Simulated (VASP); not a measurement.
# YN (Fm-3m) in VASP: notebook

The runs below take YN through G0W0 quasiparticle levels, with PBE.

Everything below comes from runs of VASP 6.6.1. Logs are shortened: lines on timing, memory, paths and dates and some standing lists are left out, and cuts for length are marked.

## Step 1: Starting point

The structure is cubic, space group Fm-3m (No. 225). The conventional cell has a = 4.877 Å, b = 4.877 Å, c = 4.877 Å, α = 90.00°, β = 90.00°, γ = 90.00°. Y (site symmetry m-3m) is surrounded by 6 N at 2.44 Å. N (site symmetry m-3m) is surrounded by 6 Y at 2.44 Å.

## Step 2: G0W0 quasiparticle levels, PBE

Input file POSCAR:

```
YN
1.0
    0.0000000000      2.4385000000      2.4385000000
    2.4385000000      0.0000000000      2.4385000000
    2.4385000000      2.4385000000      0.0000000000
Y N
1 1
Direct
    0.0000000000      0.0000000000      0.0000000000
    0.5000000000      0.5000000000      0.5000000000
```

Input file INCAR.step1:

```
ALGO = Normal
EDIFF = 1E-8
ENCUT = 450
GGA = PE
ISMEAR = 0
LASPH = T
LCHARG = F
LREAL = F
LWAVE = T
NELM = 60
PREC = Accurate
SIGMA = 0.01
```

Input file INCAR.step2:

```
ALGO = Exact
EDIFF = 1E-8
ENCUT = 450
GGA = PE
ISMEAR = 0
ISTART = 1
LASPH = T
LCHARG = F
LOPTICS = T
LREAL = F
LWAVE = T
NBANDS = 182
NELM = 1
PREC = Accurate
SIGMA = 0.01
```

Input file INCAR.step3:

```
ALGO = EVGW0
EDIFF = 1E-8
ENCUT = 450
ENCUTGW = 100
GGA = PE
ISMEAR = 0
ISTART = 1
LASPH = T
LCHARG = F
LREAL = F
LWAVE = F
NBANDS = 182
NBANDSGW = 16
NELMGW = 1
NOMEGA = 48
PREC = Accurate
PRECFOCK = Fast
SIGMA = 0.01
```

Input file KPOINTS:

```
k-points
0
Gamma
  3 3 3
```

Potentials or basis: VASP PAW PBE potentials, release 64 (Y_sv_GW, N_GW).

On the command line:

```
$ cat potpaw_PBE.64/Y_sv_GW/POTCAR potpaw_PBE.64/N_GW/POTCAR > POTCAR
$ cp INCAR.step1 INCAR
$ mpirun -np 1 vasp_std > vasp.out
$ cp INCAR.step2 INCAR
$ mpirun -np 1 vasp_std > vasp.out
$ cp INCAR.step3 INCAR
$ mpirun -np 1 vasp_std > vasp.out
```

OUTCAR:

```text
EDIFF = 1E-8
   ENCUT = 450
   ENCUTGW = 100
   GGA = PE
   ISMEAR = 0
   ISTART = 1
   LASPH = T
   LREAL = F
   NELMGW = 1
   PREC = Accurate
   PRECFOCK = Fast

 Found      4 irreducible k-points:

 Following reciprocal coordinates:
            Coordinates               Weight
  0.000000  0.000000  0.000000      1.000000
  0.333333  0.000000  0.000000      8.000000
  0.333333  0.333333  0.000000      6.000000
 -0.333333  0.333333  0.000000     12.000000
   k-points           NKPTS =      4   k-points in BZ     NKDIM =     27   number of bands    NBANDS=    182
   number of dos      NEDOS =    301   number of ions     NIONS =      2
   total plane-waves  NPLWV =  13824
   dimension x,y,z NGX =    24 NGY =   24 NGZ =   24
   dimension x,y,z NGXF=    48 NGYF=   48 NGZF=   48
   ions per type =               1   1
   NGX,Y,Z   is equivalent  to a cutoff of  11.57, 11.57, 11.57 a.u.
   NGXF,Y,Z  is equivalent  to a cutoff of  23.14, 23.14, 23.14 a.u.
 SYSTEM =  unknown system
   PREC   = accura    normal or accurate (medium, high low for compatibility)
   ISTART =      1    job   : 0-new  1-cont  2-samecut
   ICHARG =      0    charge: 1-file 2-atom 10-const
   ISPIN  =      1    spin polarized calculation?
   LNONCOLLINEAR =      F non collinear calculations
   LSORBIT =      F    spin-orbit coupling
   LASPH  =      T    aspherical Exc in radial PAW
   ENCUT  =  450.0 eV  33.07 Ry    5.75 a.u.   5.96  5.96  5.96*2*pi/ulx,y,z
   NELM   =     60;   NELMIN=  2; NELMDL=  0     # of ELM steps
   EDIFF  = 0.1E-07   stopping-criterion for ELM
   LREAL  =      F    real-space projection
   EDIFFG = 0.1E-06   stopping-criterion for IOM
   NSW    =      0    number of steps for IOM
   IBRION =     -1    ionic relax: 0-MD 1-quasi-New 2-CG
   NFREE  =      0    steps in history (QN), initial steepest desc. (CG)
   ISIF   =      0    stress and relaxation
   ISYM   =      3    0-nonsym 1-usesym 2-fastsym
   POTIM  = 0.5000    time-step for ionic-motion
   TEBEG  =    0.0;   TEEND  =   0.0 temperature during run
   PSTRESS=    0.0 pullay stress
   NELECT =      16.0000    total number of electrons
   NUPDOWN=      -1.0000    fix difference up-down
   EMIN   =  10.00;   EMAX   =-10.00  energy-range for DOS
   EFERMI =   0.00;   METHOD = LEGACY
   ISMEAR =     0;   SIGMA  =   0.01  broadening in eV -4-tet -1-fermi 0-gaus
   EFERMI_NEDOS =   21; number of points for ismear=-14 and -15
   IALGO  =     38    algorithm
   IMIX   =      4    mixing-type and parameters
     AMIX     =   0.40;   BMIX     =  1.00
     AMIX_MAG =   1.60;   BMIX_MAG =  1.00
  volume/ion in A,a.u.               =      14.50        97.85
  Fermi-wavevector in a.u.,A,eV,Ry     =   1.342710  2.537353 24.529520  1.802869
  Thomas-Fermi vector in A             =   2.470842
   LORBIT       =      0    0 simple, 1 ext, 2 COOP (PROOUT), +10 PAW based schemes
   GGA     = PE    functional components
   LHFCALC =     T    Hartree Fock is set to
   PRECFOCK=fast      Normal, Fast or Accurate (Low or Medium for compatibility)
   ENCUT4O =  -1.0   cutoff for four orbital integrals eV
   NKREDX  =     1    reduce k-point grid by
   NKREDY  =     1    reduce k-point grid by
   NKREDZ  =     1    reduce k-point grid by
   AEXX    =    1.0000 exact exchange contribution
   HFSCREEN=    0.0000 screening length (either q_TF or 0.3 A-1)
   HFSCREENC=   0.0000 screening length for correlation (either q_TF or 0.3 A-1)
   ENCUTFOCK=  -1.0 apply spherical cutoff to Coloumb kernel
   IVDW    =     0    specifies the selected vdW correction
   LEPSILON=     F    determine dielectric tensor
   LRPA    =     F    only Hartree local field effects (RPA)
   LRPAFORCE           =     F    calculate RPA forces
   ENCUTGW             = 100.0    cutoff for response function in eV
   ENCUTGWSOFT         =  80.0    soft cutoff for Coulomb kernel in GW response function in eV
   ENCUTLF             =  -1.0    cutoff for local field effects
   NELMGW              =     1    number of iterations in solving QP/BSE equation
   NELMHF              =     1    number of iterations in the inner HF iteration
   NKREDLFX            =     1    NKREDLFY  =   1   NKREDLFZ  =   1
 non-spin polarized calculation
 Gauss-broadening in eV      SIGMA  =   0.01
  energy-cutoff  :      450.00
  volume of cell :       29.00
 maximum number of plane-waves:       634
  NGX = 14; NGY = 14; NGZ = 14
   NGX = 11   NGY = 11   NGZ = 11
 maximum number of plane-waves:        72
 NGX is ok and might be reduce to    14

 QP shifts <psi_nk| G(iteration)W_0 |psi_nk>: iteration 1
 for sc-GW calculations column KS-energies equals QP-energies in previous step
 and V_xc(KS)=  KS-energies - (<T + V_ion + V_H > + <T+V_H+V_ion>^1  + <V_x>^1)

 k-point   1 :       0.0000    0.0000    0.0000
  band No.  KS-energies  QP-energies   sigma(KS)   V_xc(KS)     V^pw_x(r,r')   Z            occupation Imag(sigma)

      1     -33.1403     -33.9911     -20.5963     -19.2364     -31.8877       0.6256       2.0000       1.3993
      2     -12.7957     -14.0212     -19.9089     -18.2226     -25.4885       0.7267       2.0000       0.5608
      3     -12.7957     -14.0212     -19.9089     -18.2226     -25.4885       0.7267       2.0000       0.5608
      4     -12.7957     -14.0212     -19.9089     -18.2226     -25.4885       0.7267       2.0000       0.5608
      5      -5.0720      -5.8490     -17.0702     -15.8803     -25.0804       0.6530       2.0000       1.1508
      6       7.8537       7.6859     -16.7332     -16.5049     -20.0026       0.7348       2.0000       0.2783
[... 8 lines left out ...]
     15      18.5421      18.3835      -8.3424      -8.1455      -2.3117       0.8059       0.0000      -0.6889
     16      31.1484      32.5102     -12.3799     -14.1054      -5.5387       0.7892       0.0000      -1.2577

 k-point   2 :       0.3333    0.0000    0.0000
  band No.  KS-energies  QP-energies   sigma(KS)   V_xc(KS)     V^pw_x(r,r')   Z            occupation Imag(sigma)

      1     -33.0482     -33.9021     -20.6690     -19.3143     -31.9280       0.6303       2.0000       1.3978
      2     -13.6801     -14.8420     -19.0719     -17.4476     -25.2607       0.7153       2.0000       0.8010
      3     -12.8603     -14.0873     -19.8532     -18.1648     -25.4267       0.7267       2.0000       0.5493
      4     -12.8603     -14.0873     -19.8532     -18.1648     -25.4267       0.7267       2.0000       0.5493
      5      -3.7379      -4.5284     -18.1971     -17.0622     -25.6066       0.6965       2.0000       1.0205
      6       4.4756       4.0155     -14.1328     -13.5029     -17.6055       0.7305       2.0000       0.3865
[... 8 lines left out ...]
     15      21.7567      22.2988     -11.6701     -12.3662      -5.0945       0.7788       0.0000      -0.8404
     16      23.8627      24.3136     -10.9296     -11.4881      -4.5627       0.8073       0.0000      -0.8122

 k-point   3 :       0.3333    0.3333    0.0000
  band No.  KS-energies  QP-energies   sigma(KS)   V_xc(KS)     V^pw_x(r,r')   Z            occupation Imag(sigma)

      1     -33.0191     -33.8766     -20.6973     -19.3409     -31.9419       0.6322       2.0000       1.4040
      2     -13.5139     -14.7274     -19.2543     -17.5638     -25.2122       0.7179       2.0000       0.7208
      3     -13.0458     -14.2716     -19.7089     -18.0101     -25.3779       0.7215       2.0000       0.5995
      4     -13.0458     -14.2716     -19.7089     -18.0101     -25.3779       0.7215       2.0000       0.5995
      5      -4.3725      -5.1436     -17.7247     -16.5809     -25.4921       0.6742       2.0000       1.0887
      6       5.3481       4.9300     -15.2034     -14.6266     -18.8404       0.7251       2.0000       0.3514
[... 8 lines left out ...]
     15      22.4395      22.9252     -11.4016     -12.0201      -5.1258       0.7853       0.0000      -0.6406
     16      24.3138      24.7620     -11.0549     -11.6246      -4.5165       0.7867       0.0000      -0.8235

 k-point   4 :      -0.3333    0.3333    0.0000
  band No.  KS-energies  QP-energies   sigma(KS)   V_xc(KS)     V^pw_x(r,r')   Z            occupation Imag(sigma)

      1     -32.9879     -33.8472     -20.7217     -19.3688     -31.9563       0.6351       2.0000       1.4042
      2     -13.5386     -14.7242     -19.2223     -17.5697     -25.2671       0.7175       2.0000       0.7453
      3     -13.4134     -14.6511     -19.3875     -17.6667     -25.2020       0.7193       2.0000       0.6772
      4     -12.9876     -14.2135     -19.7530     -18.0557     -25.3788       0.7223       2.0000       0.5731
      5      -3.9481      -4.7142     -18.0681     -16.9502     -25.6596       0.6853       2.0000       1.0477
      6       5.0113       4.5891     -14.5273     -13.9479     -17.9221       0.7287       2.0000       0.3523
[... 8 lines left out ...]
     15      20.7814      21.4222     -12.3239     -13.1565      -5.7811       0.7696       0.0000      -0.7863
     16      20.8203      21.4716     -12.6138     -13.4698      -6.0424       0.7609       0.0000      -0.7453
```

Run time: 40 s. Hardware: 1 thread of AMD EPYC 9R14 (Zen 4), shared host; peak memory 0.16 GiB.

These settings aren't checked as converged: the numbers below hold their error.

What came out:

```
Band gap on the k mesh, mean-field level : 0.52 eV, indirect (least direct gap 1.04 eV)
Quasiparticle gap                        : 0.88 eV
Least direct quasiparticle gap           : 1.46 eV
```

Caveat: the k mesh is coarse (spacing up to 0.74 Å⁻¹), so the values aren't converged; bands, screening cutoff and mesh are small and nothing is extrapolated, so the quasiparticle values aren't converged; an odd mesh through Γ misses points on the zone boundary, where band edges often lie.

## Step 3: G0W0 quasiparticle levels, PBE

POSCAR is that of step 2.

INCAR.step1 is that of step 2.

INCAR.step2 is that of step 2.

Changes to INCAR.step3 since step 2:

```diff
@@ -3,3 +3,3 @@
 ENCUT = 450
-ENCUTGW = 100
+ENCUTGW = 150
 GGA = PE
```

KPOINTS is that of step 2.

Potentials or basis: VASP PAW PBE potentials, release 64 (Y_sv_GW, N_GW).

On the command line:

```
$ cat potpaw_PBE.64/Y_sv_GW/POTCAR potpaw_PBE.64/N_GW/POTCAR > POTCAR
$ cp INCAR.step1 INCAR
$ mpirun -np 1 vasp_std > vasp.out
$ cp INCAR.step2 INCAR
$ mpirun -np 1 vasp_std > vasp.out
$ cp INCAR.step3 INCAR
$ mpirun -np 1 vasp_std > vasp.out
```

OUTCAR:

```text
EDIFF = 1E-8
   ENCUT = 450
   ENCUTGW = 150
   GGA = PE
   ISMEAR = 0
   ISTART = 1
   LASPH = T
   LREAL = F
   NELMGW = 1
   PREC = Accurate
   PRECFOCK = Fast

 Found      4 irreducible k-points:

 Following reciprocal coordinates:
            Coordinates               Weight
  0.000000  0.000000  0.000000      1.000000
  0.333333  0.000000  0.000000      8.000000
  0.333333  0.333333  0.000000      6.000000
 -0.333333  0.333333  0.000000     12.000000
[... 60 lines left out ...]
   ENCUTLF             =  -1.0    cutoff for local field effects
   NELMGW              =     1    number of iterations in solving QP/BSE equation
   NELMHF              =     1    number of iterations in the inner HF iteration
   NKREDLFX            =     1    NKREDLFY  =   1   NKREDLFZ  =   1
 non-spin polarized calculation
 Gauss-broadening in eV      SIGMA  =   0.01
  energy-cutoff  :      450.00
  volume of cell :       29.00
 maximum number of plane-waves:       634
  NGX = 14; NGY = 14; NGZ = 14
   NGX = 11   NGY = 11   NGZ = 11
 maximum number of plane-waves:       129

 QP shifts <psi_nk| G(iteration)W_0 |psi_nk>: iteration 1
 for sc-GW calculations column KS-energies equals QP-energies in previous step
 and V_xc(KS)=  KS-energies - (<T + V_ion + V_H > + <T+V_H+V_ion>^1  + <V_x>^1)

 k-point   1 :       0.0000    0.0000    0.0000
  band No.  KS-energies  QP-energies   sigma(KS)   V_xc(KS)     V^pw_x(r,r')   Z            occupation Imag(sigma)

      1     -33.1403     -34.0199     -20.6519     -19.2364     -31.8877       0.6214       2.0000       1.4383
      2     -12.7957     -14.1378     -20.0765     -18.2226     -25.4885       0.7240       2.0000       0.5655
      3     -12.7957     -14.1378     -20.0765     -18.2226     -25.4885       0.7240       2.0000       0.5655
      4     -12.7957     -14.1378     -20.0765     -18.2226     -25.4885       0.7240       2.0000       0.5655
      5      -5.0720      -5.9822     -17.2838     -15.8803     -25.0804       0.6485       2.0000       1.1741
      6       7.8537       7.5294     -16.9483     -16.5049     -20.0026       0.7314       2.0000       0.2818
[... 55 lines left out ...]
      2     -13.5386     -14.8304     -19.3784     -17.5697     -25.2671       0.7142       2.0000       0.7557
      3     -13.4134     -14.7593     -19.5461     -17.6667     -25.2020       0.7161       2.0000       0.6831
      4     -12.9876     -14.3285     -19.9193     -18.0557     -25.3788       0.7195       2.0000       0.5784
      5      -3.9481      -4.8749     -18.3052     -16.9502     -25.6596       0.6840       2.0000       1.0883
      6       5.0113       4.4907     -14.6646     -13.9479     -17.9221       0.7264       2.0000       0.3553
[... 8 lines left out ...]
     15      20.7814      21.3687     -12.3962     -13.1565      -5.7811       0.7725       0.0000      -0.7932
     16      20.8203      21.4053     -12.7017     -13.4698      -6.0424       0.7617       0.0000      -0.7487
```

OUTCAR.step1:

```text
EDIFF = 1E-8
   ENCUT = 450
   GGA = PE
   ISMEAR = 0
   LASPH = T
[... 166 lines left out ...]
 -----------------------------------------------------------------------------------
      0.00000      0.00000      0.00000        -0.000000     -0.000000      0.000000
      2.43850      2.43850      2.43850         0.000000      0.000000     -0.000000
 -----------------------------------------------------------------------------------
    total drift:                                0.000000     -0.000000     -0.000000

  FREE ENERGIE OF THE ION-ELECTRON SYSTEM (eV)
  ---------------------------------------------------
  free  energy   TOTEN  =       -20.1566940511 eV

  energy  without entropy=      -20.1566940511  energy(sigma->0) =      -20.15669405
```

OUTCAR.step2:

```text
EDIFF = 1E-8
   ENCUT = 450
   GGA = PE
   ISMEAR = 0
[... 533 lines left out ...]
  --------------------------------------------------------------------------------------------------------------
     0.00000    65.05650    65.05650    65.05650     0.00000     0.00000    -0.00000
     2.64349     2.70771     2.70771     2.70771     0.00000     0.00000    -0.00000
     5.28699     0.49252     0.49252     0.49252    -0.00000    -0.00000     0.00000
     7.93048    -1.77337    -1.77337    -1.77337    -0.00000    -0.00000     0.00000
    10.57397    -2.54949    -2.54949    -2.54949     0.00000     0.00000     0.00000
    13.21747     0.53888     0.53888     0.53888     0.00000    -0.00000    -0.00000
[... 92 lines left out ...]
   259.06235     0.98759     0.98759     0.98759    -0.00000    -0.00000     0.00000
   261.70585     0.98785     0.98785     0.98785    -0.00000    -0.00000     0.00000
```

It took 43 s on 1 thread of AMD EPYC 9R14 (Zen 4), shared host; peak memory 0.18 GiB.

These settings aren't checked as converged: the numbers below hold their error.

What came out:

- Band gap on the k mesh, mean-field level: 0.52 eV, indirect (least direct gap 1.04 eV)
- Quasiparticle gap: 1.00 eV
- Least direct quasiparticle gap: 1.57 eV

Caveat: the k mesh is coarse (spacing up to 0.74 Å⁻¹), so the values aren't converged; bands, screening cutoff and mesh are small and nothing is extrapolated, so the quasiparticle values aren't converged; an odd mesh through Γ misses points on the zone boundary, where band edges often lie.
